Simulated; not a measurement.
Al2O3: a film clamped to a substrate

Computed with DFT LDA, scalar-relativistic, plane waves, PAW. Settings: plane waves to 420 eV, k-mesh 12×12×12 (Γ-centred), Gaussian smearing 0.05 eV. No spin polarisation. Energies are free energies at this smearing, counted from the undisturbed cell; pressure is positive in compression.

The starting cell (relaxed at this level; this form isn't the usual structure):

```
CELL_PARAMETERS angstrom
1.49411 0.86262 5.71797
-1.49411 0.86262 5.71797
0.00000 -1.72524 5.71797
ATOMIC_POSITIONS crystal
Al 0.80702 0.80702 0.80702
Al 0.30666 0.30666 0.30666
O 0.97186 0.97186 0.97186
O 0.41789 0.41789 0.41789
O 0.19357 0.19357 0.19357
```

The cell (5 atoms, V0 = 44.22 Å³) is strained by p along both x and y and by q along z, fractional coordinates fixed. τp = (1/V0) ∂E/∂p = (σxx + σyy)(1 + p)(1 + q) and τq = (1/V0) ∂E/∂q = σzz(1 + p)², with tension positive.

| p | q | ΔE (meV/atom) | τp (GPa) | τq (GPa) |
| --- | --- | --- | --- | --- |
| 0.000 | 0.000 | 0.00 | 0.01 | 0.01 |
| -0.040 | 0.000 | 64.57 | -61.98 | -8.55 |
| 0.040 | 0.000 | 51.36 | 43.92 | 7.94 |
| 0.000 | -0.040 | 20.56 | -9.34 | -19.45 |
| 0.000 | 0.040 | 17.49 | 7.22 | 15.21 |

**Question.** Get the second derivatives of the energy density.

**Answer.** Central differences give A = ∂τp/∂p = 1324 GPa (C11 + C22 + 2 C12), C = ∂τq/∂q = 433 GPa (C33) and the cross term B = ∂τq/∂p = 206 GPa (C13 + C23); ∂τp/∂q = 207 GPa must equal B, and any difference shows higher-order terms. Steps this large leave an error of some per cent of A or C in all of these, which can swamp a small B. The ions are clamped.

**Question.** A film of this crystal grows with z along the normal on a substrate that imposes p. How does its thickness respond, and what does the misfit cost?

**Answer.** Count p and q from the stress-free cell. A free surface needs τq = 0, so q = −(B/C) p = -0.48 p. The energy density left is (A − B²/C) p²/2 = M p², with the biaxial modulus M = 613 GPa; a misfit of 1 % costs 3.38 meV/atom, against 3.65 meV/atom if the thickness were held.

At p = -0.080 the energies along q are 483.6 (q = -0.080), 357.0 (q = -0.040), 291.5 (q = 0.000), 274.4 (q = 0.040), 295.9 (q = 0.080) meV/atom.

**Question.** Does the linear rule hold at this misfit?

**Answer.** A parabola through the lowest point and its neighbours has its minimum at q = 0.038, 274.3 meV/atom. With the stress left in the starting cell, τp0 and τq0, linear elasticity gives q = −(τq0 + Bp)/C = 0.038 and E = V0(τp0 p + τq0 q + Ap²/2 + Bpq + Cq²/2)/N = 216.5 meV/atom. The energies differ by more than a tenth, so the quadratic law fails here: the gap holds the anharmonic part, with some error from the wide steps. Cubic terms also shift the vertex of so wide a parabola.

Forces appear on the atoms along this scan, and letting them relax would lower the energy and soften the response.

Run times: 25 of the runs behind this (LDA single point; inputs of 5 atoms) took 2.4 to 21 s of wall time each (median 3.8 s), on 2 threads of Intel Xeon at 2.5 GHz (Skylake/Cascade Lake) or virtual AMD Turin (Zen 5). Launch command: `dft run input.yaml --threads 2 --pin off --max-ram 5120MiB --backend cpu --events-out ev --progress --plain --runs-dir out`. The hosts were shared with other jobs. The program was a development build.
